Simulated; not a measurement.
## CdS: the effect of functional

The system is CdS.

```
CELL_PARAMETERS angstrom
0.00000 2.80724 2.80724
2.80724 0.00000 2.80724
2.80724 2.80724 0.00000
ATOMIC_POSITIONS crystal
Cd 0.00000 0.00000 0.00000
S 0.50000 0.50000 0.50000
```

Measurements of this composition are mostly on another form, of space group No. 186.

The cell isn't the ideal one: volume scaled by 1.06.

Alike in all runs:

| Property | Result |
| --- | --- |
| Program | unnamed code |
| Task | single point |
| Potentials or basis | all-electron LAPW, scalar-relativistic |
| Basis error allowed | 0.001 eV/atom |
| k mesh | 8 × 8 × 8 |
| Occupations | fermi-dirac, width 0.05 eV |
| Spin | no spin polarisation |

```tsv
functional	cutoff	gap on the mesh (eV)	pressure (GPa)
LDA	197 eV (chosen from the basis error)	none	-9.7
PBEsol	197 eV (chosen from the basis error)	?	?
r2SCAN	196 eV (chosen from the basis error)	0.74	-5.9
```

Q: What does the run with functional PBEsol give?

A: gap on the mesh 0.14 eV; pressure -7.5 GPa.

A k mesh can miss the band edges.

A gap of «none» marks a metal or a gap under the smearing width.

Runs at the PBE level aren't shown here.

Wall time of the runs with 2 atoms in the input: LDA single point, 2.8 s; PBEsol single point, 3 s; r2SCAN single point, 4.1 s. They ran on one thread of Intel Xeon 6975P-C (Granite Rapids). The times give a sense of scale, and aren't a controlled comparison. The hosts were shared, and the program was a development build.
